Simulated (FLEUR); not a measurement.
# HgSe (F-43m) in FLEUR: a series of runs, part 2 of 2

FLEUR MaX-R8.1 (later development tree).

**3. Equation of state, LDA (Perdew-Zunger), 26.38 Å³/atom (volume scaled by 0.94)**

Changes to inp.xml since step 2:

```diff
@@ -6,3 +6,3 @@
    <calculationSetup>
-      <cutoffs Kmax="4.26" Gmax="13.2" GmaxXC="13.2" numbands="0"/>
+      <cutoffs Kmax="4.39" Gmax="13.6" GmaxXC="13.6" numbands="0"/>
       <scfLoop itmax="60" minDistance="0.00001" maxIterBroyd="15" imix="Anderson" alpha="0.05" precondParam="0.0" spinf="2.0" sdNocoIR="T"/>
@@ -24,3 +24,3 @@
       <xi:include xmlns:xi="http://www.w3.org/2001/XInclude" href="sym.xml"> </xi:include>
-      <bulkLattice scale="1.0">
+      <bulkLattice scale="0.9795861087">
          <bravaisMatrix>
@@ -34,3 +34,3 @@
       <species name="Mercury (Hg)" element="Hg" atomicNumber="80">
-         <mtSphere radius="2.3" gridPoints="761" logIncrement="0.017"/>
+         <mtSphere radius="2.23" gridPoints="761" logIncrement="0.017"/>
          <atomicCutoffs lmax="9" lnonsphr="7"/>
@@ -48,3 +48,3 @@
       <species name="Selenium (Se)" element="Se" atomicNumber="34">
-         <mtSphere radius="2.3" gridPoints="761" logIncrement="0.016"/>
+         <mtSphere radius="2.23" gridPoints="761" logIncrement="0.016"/>
          <atomicCutoffs lmax="9" lnonsphr="7"/>
```

Potentials or basis: all-electron, FLAPW.

Launch:

```sh
> inpgen -f crystal.txt -profile fastHighL
> # inp.xml edited to the form shown
> fleur_MPI
```

The log of the run:

```text
Welcome to FLEUR        (www.flapw.de)
      MaX-Release 8.1          (www.max-centre.eu)

 ========== k-point set info ==========
 Selected k-point list: default-1
 k-point list type: mesh
 8 x 8 x 8
 Number of k points: 29

 ------------Calculation Setup---------------------------
 Number of MPI-tasks      :            1
 Number of PE/node        :            1
 Number of OMP-threads    :            1
 Most efficient MPI parallelization for:
           1          29
 Additional eigenvalue parallelization possible
 Number of basis functions:          601
 --------------------------------------------------------
 Iteration:     1   Distance:       9.34116418 me/bohr^3
 Iteration:     2   Distance:       8.57906922 me/bohr^3
 Iteration:     3   Distance:       4.71488022 me/bohr^3
 Iteration:     4   Distance:       1.28293930 me/bohr^3
 Iteration:     5   Distance:       0.99054772 me/bohr^3
 Iteration:     6   Distance:       0.12932284 me/bohr^3
 Iteration:     7   Distance:       0.07460138 me/bohr^3
 Iteration:     8   Distance:       0.04404146 me/bohr^3
 Iteration:     9   Distance:       0.00490453 me/bohr^3
 Iteration:    10   Distance:       0.00441824 me/bohr^3
 Iteration:    11   Distance:       0.00129806 me/bohr^3
 Iteration:    12   Distance:       0.00014211 me/bohr^3
 Iteration:    13   Distance:       0.00011260 me/bohr^3
 Iteration:    14   Distance:       0.00000929 me/bohr^3

 ********************************************************************
 Run finished successfully
 Stop message:
   all done
 ********************************************************************
```

out.xml (last iteration):

```text
<iteration numberForCurrentRun="   14" overallNumber="   14">
         <energyParameters units="Htr">
            <atomicEP atomType="1" spin="1" branch="6s" branchLowest="-3.99" branchHighest="1.82" value="-0.0733074076"/>
            <atomicEP atomType="1" spin="1" branch="6p" branchLowest="-2.05" branchHighest="2.99" value="0.0957438003"/>
            <atomicEP atomType="1" spin="1" branch="5d" branchLowest="-12.43" branchHighest="0.29" value="-0.0258973000"/>
            <atomicEP atomType="1" spin="1" branch="5f" branchLowest="-3.19" branchHighest="2.70" value="0.3909967613"/>
            <loAtomicEP atomType="1" spin="1" branch="5s" branchLowest="-27.81" branchHighest="-3.99" value="-3.9987355558"/>
            <loAtomicEP atomType="1" spin="1" branch="5p" branchLowest="-20.76" branchHighest="-2.05" value="-2.1491464581"/>
            <loAtomicEP atomType="1" spin="1" branch="5p" branchLowest="-20.76" branchHighest="-2.05" value="-2.1491464581"/>
            <loAtomicEP atomType="1" spin="1" branch="5d" branchLowest="-12.43" branchHighest="0.29" value="-0.0458619708"/>
            <loAtomicEP atomType="1" spin="1" branch="5f" branchLowest="-3.19" branchHighest="2.70" value="0.3909925443"/>
            <atomicEP atomType="2" spin="1" branch="4s" branchLowest="-7.38" branchHighest="0.39" value="-0.2817277088"/>
            <atomicEP atomType="2" spin="1" branch="4p" branchLowest="-5.18" branchHighest="1.10" value="0.0458674586"/>
            <atomicEP atomType="2" spin="1" branch="4d" branchLowest="-1.52" branchHighest="2.33" value="0.2999333713"/>
            <atomicEP atomType="2" spin="1" branch="4f" branchLowest="-9.99" branchHighest="3.27" value="0.4649369676"/>
            <loAtomicEP atomType="2" spin="1" branch="3d" branchLowest="-9.99" branchHighest="-1.52" value="-1.5303726362"/>
            <loAtomicEP atomType="2" spin="1" branch="4s" branchLowest="-7.38" branchHighest="0.39" value="-0.2817277088"/>
            <loAtomicEP atomType="2" spin="1" branch="4p" branchLowest="-5.18" branchHighest="1.10" value="0.0430884609"/>
            <loAtomicEP atomType="2" spin="1" branch="4f" branchLowest="-9.99" branchHighest="3.27" value="0.4649402030"/>
         </energyParameters>
         <eigenvalues>
            <eigenvaluesAt spin="1" ikpt="1" k_x="0.00000000" k_y="0.00000000" k_z="0.00000000">
                      -3.9986757939       -2.0965271643       -2.0965271643       -2.0965271643       -1.5324517232
                      -1.5324517232       -1.5324517232       -1.5322686272       -1.5322686272       -0.2898892110
                      -0.0532286764       -0.0532286764       -0.0532286764       -0.0213847687       -0.0213847687
                       0.1855734827        0.2256881530        0.2256881530        0.2256881530        0.4205489739
                       0.4205489739        0.4205489739        0.5319845848        0.6478261863        0.6478261863
                       0.6547852764        0.6547852764        0.6547852764
            </eigenvaluesAt>
            <eigenvaluesAt spin="1" ikpt="2" k_x="0.00000000" k_y="0.00000000" k_z="0.12500000">
                      -3.9986756013       -2.0965298364       -2.0965273785       -2.0965273785       -1.5324512101
                      -1.5324512101       -1.5324503902       -1.5322677166       -1.5322677166       -0.2870348980
                      -0.0524521713       -0.0519383883       -0.0519383883       -0.0215051583       -0.0215051583
                       0.1526123758        0.2189383197        0.2189383197        0.2456870397        0.4070758293
                       0.4293405902        0.4293405902        0.5700992316        0.6084307657        0.6084307657
                       0.6340895104        0.7133421071        0.7133421071
            </eigenvaluesAt>
            <eigenvaluesAt spin="1" ikpt="3" k_x="0.00000000" k_y="0.00000000" k_z="0.25000000">
                      -3.9986752653       -2.0965375127       -2.0965279401       -2.0965279401       -1.5324533581
                      -1.5324466757       -1.5324466757       -1.5322654082       -1.5322654082       -0.2799044194
                      -0.0490718676       -0.0490718676       -0.0475744201       -0.0212910048       -0.0212910048
                       0.0978713950        0.2039931227        0.2039931227        0.2601682029        0.4164116619
                       0.4447689772        0.4447689772        0.5670357766        0.5968805149        0.5968805149
                       0.7017176155        0.7849529416        0.7849529416
            </eigenvaluesAt>
            <eigenvaluesAt spin="1" ikpt="4" k_x="0.00000000" k_y="0.00000000" k_z="0.37500000">
[... 43 lines left out ...]
            <state n="3" l="1" j="0.5" energy="-5.3266163761" weight="1.0000000000"/>
            <state n="3" l="1" j="1.5" energy="-5.1104373183" weight="2.0000000000"/>
         </coreStates>
         <allElectronCharges>
            <spinDependentCharge spin="1" total="114.0000000" interstitial="4.5595169" mtSpheres="109.4404831"/>
            <totalCharge value="113.9999999952"/>
         </allElectronCharges>
         <moessbauerParams unitsHFF="kG" unitsIS="e/bohr^3" unitsEFG="Htr/bohr^2">
            <coreIsomerShift atomType="1" isTotal="2509177.46365">
               <shell n="1" l="0" isomerShift="2073784.84766"/>
               <shell n="2" l="0" isomerShift="313905.99310"/>
               <shell n="2" l="1" isomerShift="23367.90534"/>
               <shell n="3" l="0" isomerShift="72083.50557"/>
               <shell n="3" l="1" isomerShift="6021.60588"/>
               <shell n="4" l="0" isomerShift="18490.80732"/>
               <shell n="3" l="2" isomerShift="0.00249"/>
               <shell n="4" l="1" isomerShift="1522.79562"/>
               <shell n="4" l="2" isomerShift="0.00068"/>
               <shell n="4" l="3" isomerShift="0.00000"/>
            </coreIsomerShift>
            <coreIsomerShift atomType="2" isTotal="39786.14709">
               <shell n="1" l="0" isomerShift="35524.49851"/>
               <shell n="2" l="0" isomerShift="3641.50975"/>
               <shell n="2" l="1" isomerShift="36.72379"/>
               <shell n="3" l="0" isomerShift="577.53108"/>
               <shell n="3" l="1" isomerShift="5.88396"/>
            </coreIsomerShift>
            <isomerShift atomType="1" nucleusRadius="0.0001383" averageDensity="2513197.06171"/>
            <isomerShift atomType="2" nucleusRadius="0.0001013" averageDensity="39843.31293"/>
            <electricFieldGradient atomType="1" VXX="0.00000" VYY="0.00000" VZZ="0.00000" asymParam="0.00000">
            </electricFieldGradient>
            <electricFieldGradient atomType="2" VXX="0.00000" VYY="0.00000" VZZ="0.00000" asymParam="0.00000">
            </electricFieldGradient>
         </moessbauerParams>
         <totalEnergy                                    value="   -22078.1746855089" units="Htr">
            <sumOfEigenvalues                            value="   -13512.4476727994">
               <coreElectrons value="-13476.4162275103"/>
               <valenceElectrons value="-36.0314452891"/>
            </sumOfEigenvalues>
            <densityCoulombPotentialIntegral value="-38074.2209339502"/>
            <densityEffectivePotentialIntegral value="-38668.4740098453"/>
            <chargeDenXCDenIntegral value="-447.7779034382"/>
            <FockExchangeEnergyValence value="0.0000000000"/>
            <FockExchangeEnergyCore value="0.0000000000"/>
            <atomTypeDependentContributions atomType="1">
               <electronNucleiInteractionDifferentMTs value="24760.0595706582"/>
               <MadelungTerm value="-50.3885137515"/>
            </atomTypeDependentContributions>
            <atomTypeDependentContributions atomType="2">
               <electronNucleiInteractionDifferentMTs value="2920.9635951999"/>
               <MadelungTerm value="-17.9009725320"/>
            </atomTypeDependentContributions>
            <tkbTimesEntropy value="0.0000199515"/>
            <freeEnergy value="-22078.1747054604"/>
            <extrapolationTo0K value="-22078.1746954847"/>
         </totalEnergy>
         <densityConvergence units="me/bohr^3">
            <chargeDensity spin="1" distance="0.0000092860"/>
         </densityConvergence>
      </iteration>
```

What came out:

| Item | Value |
| --- | --- |
| Free energy | -600777.7395 eV |
| Band gap on the k mesh | none (metal or under the smearing width) |
| Valence electrons inside the program's atomic spheres | Hg 17.43; Se 14.02 (radii Hg 2.23, Se 2.23 bohr) |

**4. Equation of state, LDA (Perdew-Zunger), 26.94 Å³/atom (volume scaled by 0.96)**

Changes to inp.xml since step 3:

```diff
@@ -24,3 +24,3 @@
       <xi:include xmlns:xi="http://www.w3.org/2001/XInclude" href="sym.xml"> </xi:include>
-      <bulkLattice scale="0.9795861087">
+      <bulkLattice scale="0.9864848297">
          <bravaisMatrix>
```

Launch:

```sh
> inpgen -f crystal.txt -profile fastHighL
> # inp.xml edited to the form shown
> fleur_MPI
```

It converged, with:

| Property | Result |
| --- | --- |
| Free energy | -600777.7601 eV |
| Band gap on the k mesh | none (metal or under the smearing width) |
| Valence electrons inside the program's atomic spheres | Hg 17.42; Se 14.00 (radii Hg 2.23, Se 2.23 bohr) |

**5. Equation of state, LDA (Perdew-Zunger), 28.07 Å³/atom**

Changes to inp.xml since step 4:

```diff
@@ -24,3 +24,3 @@
       <xi:include xmlns:xi="http://www.w3.org/2001/XInclude" href="sym.xml"> </xi:include>
-      <bulkLattice scale="0.9864848297">
+      <bulkLattice scale="1.0000000000">
          <bravaisMatrix>
```

Launch:

```sh
> inpgen -f crystal.txt -profile fastHighL
> # inp.xml edited to the form shown
> fleur_MPI
```

Results (log left out):

```
Free energy                                           : -600777.7725 eV
Band gap on the k mesh                                : none (metal or under the smearing width)
Valence electrons inside the program's atomic spheres : Hg 17.40; Se 13.97 (radii Hg 2.23, Se 2.23 bohr)
```

**6. Equation of state, LDA (Perdew-Zunger), 29.19 Å³/atom (volume scaled by 1.04)**

Changes to inp.xml since step 5:

```diff
@@ -24,3 +24,3 @@
       <xi:include xmlns:xi="http://www.w3.org/2001/XInclude" href="sym.xml"> </xi:include>
-      <bulkLattice scale="1.0000000000">
+      <bulkLattice scale="1.0131594038">
          <bravaisMatrix>
```

Potentials or basis: all-electron, FLAPW.

Launch:

```sh
> inpgen -f crystal.txt -profile fastHighL
> # inp.xml edited to the form shown
> fleur_MPI
```

The run converged. Its results:

- Free energy: -600777.7529 eV
- Band gap on the k mesh: none (metal or under the smearing width)
- Valence electrons inside the program's atomic spheres: Hg 17.38; Se 13.94 (radii Hg 2.23, Se 2.23 bohr)

**7. Equation of state, LDA (Perdew-Zunger), 29.75 Å³/atom (volume scaled by 1.06)**

Changes to inp.xml since step 6:

```diff
@@ -24,3 +24,3 @@
       <xi:include xmlns:xi="http://www.w3.org/2001/XInclude" href="sym.xml"> </xi:include>
-      <bulkLattice scale="1.0131594038">
+      <bulkLattice scale="1.0196128224">
          <bravaisMatrix>
```

Launch:

```sh
> inpgen -f crystal.txt -profile fastHighL
> # inp.xml edited to the form shown
> fleur_MPI
```

Results (log left out):

- Free energy: -600777.7338 eV
- Band gap on the k mesh: none (metal or under the smearing width)
- Valence electrons inside the program's atomic spheres: Hg 17.38; Se 13.93 (radii Hg 2.23, Se 2.23 bohr)

**8. Equation of state, LDA (Perdew-Zunger)**

This step only gathers the single runs of the series.

Results:

```
Equilibrium volume                      : 27.89 Å³/atom
Bulk modulus                            : 58 GPa
Pressure derivative of the bulk modulus : 5.4 (rough: it moves with the points fitted)
```

Energy against volume, from the lowest point:
```csv
volume (Å³/atom),energy (meV/atom)
26.383,16.50
26.944,6.21
28.067,0.00
29.189,9.83
29.751,19.35
```

Spin-orbit coupling is left out, which matters for the levels of Hg.

**9. How close it comes**

Step 8. Measured bulk modulus of HgSe: 51.6 GPa (quoted in “The pseudo-binary mercury chalcogenide alloy HgSe0.7S0.3 at high pressure: a mechanism of the zinc blende/cinnabar reconstructive phase transition”, 2002, arxiv:cond-mat/0209548). This calculation gives 58 GPa (+12.3 %). The fit is for a static lattice scaled at fixed shape and fixed fractional positions.
